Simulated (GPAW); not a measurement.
**Pd2Au3: relaxation of the atoms with PBE+D3(BJ)**

Pd2Au3, a slab with vacuum:

```
Au Pd
1.0
     2.85245    0.00000    0.00000
    -1.42623    2.47030    0.00000
     0.00000    0.00000   24.22373
Au Pd
3 2
Direct
  0.66667 0.33333 0.30961
  0.33333 0.66667 0.50000
  0.00000 0.00000 0.69039
  0.00000 0.00000 0.40481
  0.66667 0.33333 0.59519
```

The cell isn't the ideal one: the (0 0 1) slab of PdAu, cut from the database cell, not relaxed.

```yaml
Program: GPAW 26.7.0
Task: relaxation of the atoms
Functional: PBE
Dispersion: D3(BJ)
Potentials_or_basis: GPAW PAW data sets (gpaw-data 1.2.1), other valence
Cutoff: 450 eV
Basis: pw
k_mesh: 11 × 11 × 1
Occupations: fermi-dirac, width 0.05 eV
Spin: no spin polarisation
eigensolver: ppcg
Mixer: pulay beta=0.02 nmaxold=8 weight=100
Maxiter: 80
Dipole_layer: yes
Optimizer: LBFGS
Fmax: 0.05 eV/Å
Max_steps: 60
Data_set: Pd 10
```

```json
{
  "Energy gained by relaxing": "0.5 meV/atom",
  "Ionic steps": "4",
  "Band gap on the k mesh": "none (metal or under the smearing width)",
  "Dispersion energy per atom": "-0.524 eV",
  "Dipole across the slab": "0.00 e·Å",
  "Work function of the upper face": "5.26 eV",
  "Work function of the lower face": "5.25 eV"
}
```

Step by step:
```csv
step,energy change (eV),largest force (eV/Å)
1,0.0000,0.1701
2,-0.0007,0.1709
3,-0.0024,0.1704
4,-0.0025,0.1705
```

Final structure:
```
CELL_PARAMETERS angstrom
2.85245 0.00000 0.00000
-1.42623 2.47030 0.00000
0.00000 0.00000 24.22373
ATOMIC_POSITIONS crystal
Au 0.66667 0.33333 0.30961
Pd 0.00000 0.00000 0.40481
Au 0.33333 0.66667 0.49992
Pd 0.66667 0.33333 0.59465
Au 0.00000 0.00000 0.69106
```

Levels at points of the mesh, in eV from the Fermi level:
| k point | band 24 | band 25 | band 26 | band 27 | band 28 | band 29 | band 30 | band 31 | band 32 | band 33 |
| --- | --- | --- | --- | --- | --- | --- | --- | --- | --- | --- |
| (0.00, 0.00, 0.00) | -1.59 | -1.59 | -0.65 | -0.65 | -0.37 | -0.37 | -0.04 | 0.82 | 4.90 | 5.30 |

It took 4.8 min on 1 thread of Arm Neoverse V1, with other jobs on the host, peak memory 0.22 GiB.

Caveat: the cutoff is short for stress and forces, so pressures can be off by a GPa or more; the real-space grid changes only in steps as the cell moves. The run has no spin-orbit coupling, so splittings on Au are missing.
